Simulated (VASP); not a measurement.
# AgO (F-43m) in VASP: notebook

Runs on AgO. Level: PBE. Tasks: single point, relaxation of cell and atoms.

Everything below comes from runs of VASP 6.6.1. Logs are shortened: lines on timing, memory, paths and dates and some standing lists are left out, and cuts for length are marked.

### 1 The structure

Symmetry: F-43m, No. 216, cubic system. The conventional cell has a = 5.046 Å, b = 5.046 Å, c = 5.046 Å, α = 90.00°, β = 90.00°, γ = 90.00°. Ag (site symmetry -43m) has 4 O at 2.19 Å as nearest neighbours. O (site symmetry -43m) is surrounded by 4 Ag at 2.19 Å.

### 2 Single point, PBE

Contents of INCAR:

```
PREC = Accurate
ENCUT = 520
EDIFF = 1E-7
ISMEAR = 0
SIGMA = 0.1
LREAL = False
LASPH = True
NELM = 100
ALGO = Normal
ISIF = 2
LWAVE = False
LCHARG = False
GGA = PE
NBANDS = 16
```

Contents of KPOINTS:

```
Automatic mesh
0
Gamma
  18 18 18
```

Contents of POSCAR:

```
AgO
1.0
    0.0000000000      2.5231084557      2.5231084557
    2.5231084557      0.0000000000      2.5231084557
    2.5231084557      2.5231084557      0.0000000000
Ag O
1 1
Direct
    0.0000000000      0.0000000000      0.0000000000
    0.7500000000      0.7500000000      0.7500000000
```

Potentials or basis: VASP PAW PBE potentials, release 64 (Ag, O).

Started as:

```bash
$ cat potpaw_PBE.64/Ag/POTCAR potpaw_PBE.64/O/POTCAR > POTCAR
$ mpirun -np 1 vasp_std > vasp.out
```

OUTCAR:

```text
PREC = Accurate
   ENCUT = 520
   EDIFF = 1E-7
   ISMEAR = 0
   LREAL = False
   LASPH = True
   NELM = 100
   ISIF = 2
   GGA = PE

 ion  position               nearest neighbor table
   1  0.000  0.000  0.000-   2 2.19   2 2.19   2 2.19   2 2.19
   2  0.750  0.750  0.750-   1 2.19   1 2.19   1 2.19   1 2.19

  LATTYP: Found a face centered cubic cell.
 ALAT       =     5.0462169114

  Lattice vectors:

 A1 = (   0.0000000000,   2.5231084557,   2.5231084557)
 A2 = (   2.5231084557,   0.0000000000,   2.5231084557)
 A3 = (   2.5231084557,   2.5231084557,   0.0000000000)

Analysis of symmetry for initial positions (statically):
=====================================================================
 Subroutine PRICEL returns:
 Original cell was already a primitive cell.

 Routine SETGRP: Setting up the symmetry group for a
 face centered cubic supercell.

 Subroutine GETGRP returns: Found 24 space group operations
 (whereof 24 operations were pure point group operations)
 out of a pool of 48 trial point group operations.

The static configuration has the point symmetry T_d .

Analysis of symmetry for dynamics (positions and initial velocities):
=====================================================================
 Subroutine PRICEL returns:
 Original cell was already a primitive cell.

 Routine SETGRP: Setting up the symmetry group for a
 face centered cubic supercell.

 Subroutine GETGRP returns: Found 24 space group operations
 (whereof 24 operations were pure point group operations)
 out of a pool of 48 trial point group operations.

The dynamic configuration has the point symmetry T_d .

 Subroutine INISYM returns: Found 24 space group operations
 (whereof 24 operations are pure point group operations),
 and found     1 'primitive' translations

----------------------------------------------------------------------------------------

                                     Primitive cell

  volume of cell :      32.1246

  direct lattice vectors                    reciprocal lattice vectors
     0.000000000  2.523108456  2.523108456    -0.198168255  0.198168255  0.198168255
     2.523108456  0.000000000  2.523108456     0.198168255 -0.198168255  0.198168255
     2.523108456  2.523108456  0.000000000     0.198168255  0.198168255 -0.198168255

  length of vectors
     3.568214197  3.568214197  3.568214197     0.343237486  0.343237486  0.343237486

  position of ions in fractional coordinates (direct lattice)
     0.000000000  0.000000000  0.000000000
     0.750000000  0.750000000  0.750000000

  ion indices of the primitive-cell ions
   primitive index   ion index
                 1           1
                 2           2

----------------------------------------------------------------------------------------

 KPOINTS: Automatic mesh

Automatic generation of k-mesh.
 Grid dimensions read from file:
 generate k-points for:   18   18   18

 Generating k-lattice:

  Cartesian coordinates                     Fractional coordinates (reciprocal lattice)
    -0.011009348  0.011009348  0.011009348     0.055555556  0.000000000  0.000000000
     0.011009348 -0.011009348  0.011009348     0.000000000  0.055555556  0.000000000
     0.011009348  0.011009348 -0.011009348     0.000000000  0.000000000  0.055555556

  Length of vectors
     0.019068749  0.019068749  0.019068749

  Shift w.r.t. Gamma in fractional coordinates (k-lattice)
     0.000000000  0.000000000  0.000000000

 Subroutine IBZKPT returns following result:
 ===========================================

 Found    195 irreducible k-points:

 Following reciprocal coordinates:
            Coordinates               Weight
  0.000000  0.000000  0.000000      1.000000
  0.055556  0.000000  0.000000      8.000000
  0.111111  0.000000  0.000000      8.000000
  0.166667  0.000000  0.000000      8.000000
  0.222222  0.000000  0.000000      8.000000
  0.277778  0.000000  0.000000      8.000000
[... 16 lines left out ...]
 -0.277778  0.055556  0.000000     24.000000
 -0.222222  0.055556  0.000000     24.000000
 [... further k-points ...]
   k-points           NKPTS =    195   k-points in BZ     NKDIM =    195   number of bands    NBANDS=     16
   number of dos      NEDOS =    301   number of ions     NIONS =      2
   total plane-waves  NPLWV =  21952
   dimension x,y,z NGX =    28 NGY =   28 NGZ =   28
   dimension x,y,z NGXF=    56 NGYF=   56 NGZF=   56
   ions per type =               1   1
   NGX,Y,Z   is equivalent  to a cutoff of  13.05, 13.05, 13.05 a.u.
   NGXF,Y,Z  is equivalent  to a cutoff of  26.09, 26.09, 26.09 a.u.
 SYSTEM =  unknown system
   PREC   = accura    normal or accurate (medium, high low for compatibility)
   ISTART =      0    job   : 0-new  1-cont  2-samecut
   ICHARG =      2    charge: 1-file 2-atom 10-const
   ISPIN  =      1    spin polarized calculation?
   LNONCOLLINEAR =      F non collinear calculations
   LSORBIT =      F    spin-orbit coupling
   LASPH  =      T    aspherical Exc in radial PAW
   ENCUT  =  520.0 eV  38.22 Ry    6.18 a.u.   6.63  6.63  6.63*2*pi/ulx,y,z
   NELM   =    100;   NELMIN=  2; NELMDL= -5     # of ELM steps
   EDIFF  = 0.1E-06   stopping-criterion for ELM
   LREAL  =      F    real-space projection
   EDIFFG = 0.1E-05   stopping-criterion for IOM
   NSW    =      0    number of steps for IOM
   IBRION =     -1    ionic relax: 0-MD 1-quasi-New 2-CG
   NFREE  =      0    steps in history (QN), initial steepest desc. (CG)
   ISIF   =      2    stress and relaxation
   ISYM   =      2    0-nonsym 1-usesym 2-fastsym
   POTIM  = 0.5000    time-step for ionic-motion
   TEBEG  =    0.0;   TEEND  =   0.0 temperature during run
   PSTRESS=    0.0 pullay stress
   NELECT =      17.0000    total number of electrons
   NUPDOWN=      -1.0000    fix difference up-down
   EMIN   =  10.00;   EMAX   =-10.00  energy-range for DOS
   EFERMI =   0.00;   METHOD = LEGACY
   ISMEAR =     0;   SIGMA  =   0.10  broadening in eV -4-tet -1-fermi 0-gaus
   EFERMI_NEDOS =   21; number of points for ismear=-14 and -15
   IALGO  =     38    algorithm
   IMIX   =      4    mixing-type and parameters
     AMIX     =   0.40;   BMIX     =  1.00
     AMIX_MAG =   1.60;   BMIX_MAG =  1.00
  volume/ion in A,a.u.               =      16.06       108.39
  Fermi-wavevector in a.u.,A,eV,Ry     =   1.324175  2.502327 23.856974  1.753438
  Thomas-Fermi vector in A             =   2.453728
   LORBIT       =      0    0 simple, 1 ext, 2 COOP (PROOUT), +10 PAW based schemes
   GGA     = PE    functional components
   LHFCALC =     F    Hartree Fock is set to
   AEXX    =    0.0000 exact exchange contribution
   IVDW    =     0    specifies the selected vdW correction
   LEPSILON=     F    determine dielectric tensor
   LRPA    =     F    only Hartree local field effects (RPA)
 non-spin polarized calculation
 Gauss-broadening in eV      SIGMA  =   0.10
  energy-cutoff  :      520.00
  volume of cell :       32.12
 maximum number of plane-waves:       893
   NGX = 13   NGY = 13   NGZ = 13

 number of electron      16.9999995 magnetization

 Free energy of the ion-electron system (eV)
  ---------------------------------------------------
  ext. energy  EPLUGINS =         0.00000000
  ---------------------------------------------------
  free energy    TOTEN  =        -7.29754733 eV

  energy without entropy =       -7.28453313  energy(sigma->0) =       -7.29104023

 E-fermi :   3.2373     XC(G=0): -10.2268

 val. band max:        3.2371603369   @ k =   0.1667   0.1111   0.0556
 cond. band min:       3.2399851889   @ k =  -0.2222   0.1111   0.0000
 fundamental gap:      0.0028248519
 Fermi energy:         3.2373324759

 k-point     1 :       0.0000    0.0000    0.0000
  band No.  band energies     occupation
      1     -14.2350      2.00000
      2      -1.7803      2.00000
      3      -1.7803      2.00000
      4      -1.7803      2.00000
      5       0.3973      2.00000
      6       0.3973      2.00000
[... 8 lines left out ...]
     15      22.0345      0.00000
     16      22.0345      0.00000

 k-point     2 :       0.0556    0.0000    0.0000
  band No.  band energies     occupation
      1     -14.2270      2.00000
      2      -1.7864      2.00000
      3      -1.7677      2.00000
      4      -1.7677      2.00000
      5       0.3940      2.00000
      6       0.3940      2.00000
[... 8 lines left out ...]
     15      21.9151      0.00000
     16      21.9151      0.00000

 k-point     3 :       0.1111    0.0000    0.0000
  band No.  band energies     occupation
      1     -14.2043      2.00000
      2      -1.7970      2.00000
      3      -1.7317      2.00000
      4      -1.7317      2.00000
      5       0.3863      2.00000
      6       0.3863      2.00000
[... 8 lines left out ...]
     15      21.6581      0.00000
     16      21.6581      0.00000

 k-point     4 :       0.1667    0.0000    0.0000
  band No.  band energies     occupation
      1     -14.1698      2.00000
      2      -1.7936      2.00000
      3      -1.6781      2.00000
      4      -1.6781      2.00000
      5       0.3805      2.00000
      6       0.3805      2.00000
[... 8 lines left out ...]
     15      21.4320      0.00000
     16      21.4320      0.00000
[... 324 lines left out ...]
 k-point    22 :      -0.3333    0.0556    0.0000
  band No.  band energies     occupation
      1     -14.0254      2.00000
      2      -1.4901      2.00000
      3      -1.4819      2.00000
      4      -1.4302      2.00000
      5       0.4143      2.00000
      6       0.5017      2.00000
[... 8 lines left out ...]
     15      21.4496      0.00000
     16      22.2676      0.00000

 k-point    23 :      -0.2778    0.0556    0.0000
  band No.  band energies     occupation
      1     -14.0642      2.00000
      2      -1.6252      2.00000
      3      -1.5337      2.00000
      4      -1.5056      2.00000
      5       0.3699      2.00000
      6       0.4611      2.00000
[... 8 lines left out ...]
     15      20.9924      0.00000
     16      22.1195      0.00000

 k-point    24 :      -0.2222    0.0556    0.0000
  band No.  band energies     occupation
      1     -14.1076      2.00000
      2      -1.7359      2.00000
      3      -1.5954      2.00000
      4      -1.5635      2.00000
      5       0.3466      2.00000
      6       0.4299      2.00000
[... 8 lines left out ...]
     15      20.7239      0.00000
     16      22.0768      0.00000

 [... further k-points ...]

------------------------ aborting loop because EDIFF is reached ----------------------------------------

  FORCE on cell =-STRESS in cart. coord.  units (eV):
  Direction    XX          YY          ZZ          XY          YZ          ZX
  --------------------------------------------------------------------------------------
  -------------------------------------------------------------------------------------
  Total       -0.0150040     -0.0150040     -0.0150040     -0.0000000      0.0000000     -0.0000000
  in kB       -0.7483057     -0.7483057     -0.7483057     -0.0000000      0.0000000     -0.0000000
  external PRESSURE =      -0.7483057 kB  Pullay stress =       0.0000000 kB

 VOLUME and BASIS-vectors are now :
 -----------------------------------------------------------------------------
  energy-cutoff  :      520.00
  volume of cell :       32.12
      direct lattice vectors                 reciprocal lattice vectors
     0.000000000  2.523108456  2.523108456    -0.198168255  0.198168255  0.198168255
     2.523108456  0.000000000  2.523108456     0.198168255 -0.198168255  0.198168255
     2.523108456  2.523108456  0.000000000     0.198168255  0.198168255 -0.198168255

 POSITION                                       TOTAL-FORCE (eV/Angst)
 -----------------------------------------------------------------------------------
      0.00000      0.00000      0.00000        -0.000000     -0.000000      0.000000
      3.78466      3.78466      3.78466         0.000000      0.000000     -0.000000
 -----------------------------------------------------------------------------------
    total drift:                               -0.000000     -0.000000     -0.000000

  FREE ENERGIE OF THE ION-ELECTRON SYSTEM (eV)
  ---------------------------------------------------
  free  energy   TOTEN  =        -7.2975473267 eV

  energy  without entropy=       -7.2845331260  energy(sigma->0) =       -7.29104023
```

It took 65 s on 1 thread of AMD EPYC 9R45 (Zen 5), shared host; peak memory 0.2 GiB.

Results:

- Free energy: -7.2975 eV
- Pressure: -0.1 GPa
- Band gap on the k mesh: none (metal or under the smearing width)

Caveat: an odd number of electrons without spin polarisation forces a metal; a magnetic or distorted state may lie lower.

(Part 1 of 3 ends here.)
